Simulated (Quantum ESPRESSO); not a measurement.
**Sr2CuO3 under changes of volume**

One of the cells (14.415 Å³/atom); the others are scaled copies at fixed shape and fractional positions:

```
Sr Cu O
1.0
    -1.74250    1.95600    6.34400
     1.74250   -1.95600    6.34400
     1.74250    1.95600   -6.34400
Sr Cu O
2 1 3
Direct
  0.85240 0.35240 0.50000
  0.14760 0.64760 0.50000
  0.50000 0.00000 0.50000
  0.00000 0.00000 0.00000
  0.65400 0.15400 0.50000
  0.34600 0.84600 0.50000
```

| Quantity | Value |
| --- | --- |
| Program | Quantum ESPRESSO 7.5 |
| Functional | PBEsol |
| Potentials or basis | GBRV 1.5 PBEsol |
| Cutoff | 762 eV |
| Density cutoff | 6095 eV |
| k mesh | 10 × 10 × 10 |
| Occupations | fermi-dirac, width 0.05 eV |
| Spin | no spin polarisation |

```tsv
volume (Å³/atom)	energy over the lowest point (meV/atom)	pressure (GPa)	largest force (eV/Å)
13.550	?	?	?
13.838	3.17	2.9	0.166
14.127	0.00	0.4	0.132
14.415	1.16	-1.9	0.159
14.703	6.19	-3.9	0.185
14.992	14.67	-5.8	0.209
15.280	26.22	-7.4	0.231
```

Problem. What does the run at 13.550 Å³/atom give?

Solution. Energy over the lowest point 11.18 meV/atom; pressure 5.7 GPa; largest force 0.261 eV/Å.

Worked out: A Birch-Murnaghan fit of order 3 (a polynomial in V^(-2/3)) to the other rows has its minimum at 14.19 Å³/atom with B0 = V·E''(V) = 115 GPa and B' = 4.6 at fixed shape and positions, which overstates the stiffness. It gives 11.17 meV/atom at 13.550 Å³/atom, against the run's 11.18, and -dE/dV = 5.9 GPa, against 5.7.

Energies are extrapolated to zero smearing.

Caveats: an odd number of electrons without spin polarisation forces a metal; a magnetic or distorted state may lie lower; the run has no spin polarisation.

Time and hardware: 7 timed runs behind this (PBEsol single point; inputs of 6 atoms) needed 8 to 8.7 min of wall time each (median 8.5 min), on 2 MPI ranks of Arm Neoverse V2. Launch command: `OMP_NUM_THREADS=1 mpirun -n 2 pw.x -nk 2 -in pw.in > pw.out`. The hosts were shared with other jobs, which can slow a run.
